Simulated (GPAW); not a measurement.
Ta2O5:

```
Ta O
1.0
    -2.65173    2.65173    4.79352
     2.65173   -2.65173    4.79352
     2.65173    2.65173   -4.79352
Ta O
2 5
Direct
  0.80191 0.80191 0.00000
  0.19809 0.19809 0.00000
  0.50000 0.50000 0.50000
  0.00000 0.00000 0.50000
  0.00000 0.50000 0.00000
  0.50000 0.00000 0.00000
  0.00000 0.00000 0.00000
```

The cell comes from a database or a generator and needn't be the stable form of this composition.

Base run:

| Quantity | Value |
| --- | --- |
| Program | GPAW 26.7.0 |
| Functional | PBEsol |
| Potentials or basis | PAW data sets generated in the run's folder for this functional |
| Cutoff | 800 eV |
| Basis | pw |
| k mesh | 5 × 5 × 5 |
| Occupations | fermi-dirac, width 0.05 eV |
| Spin | no spin polarisation |

Its results: band gap on the k mesh 1.58 eV, direct; pressure -3.8 GPa; largest force 0.129 eV/Å.

**Question.** The run is repeated on the same cell with these changes: functional from PBEsol to r2SCAN; potentials or basis from PAW data sets generated in the run's folder for this functional to GPAW PAW data sets (gpaw-data 1.2.1). What comes out?

**Answer.** Band gap on the k mesh 2.10 eV, direct; pressure -4.1 GPa; largest force 0.063 eV/Å.

Caveats: spin-orbit coupling is left out, which moves the levels of the heavy elements; the PAW data sets were made with another functional, which shifts forces and pressure a little (some runs).

Not every run made on this cell is shown here.

Wall times with 7 atoms in the input: PBEsol band structure, 8.9 min on one thread of Arm Neoverse V1; r2SCAN band structure, 12 min on 4 MPI ranks of Arm Neoverse N1. This isn't a like-for-like benchmark. The hosts were shared with other jobs, which can slow a run.
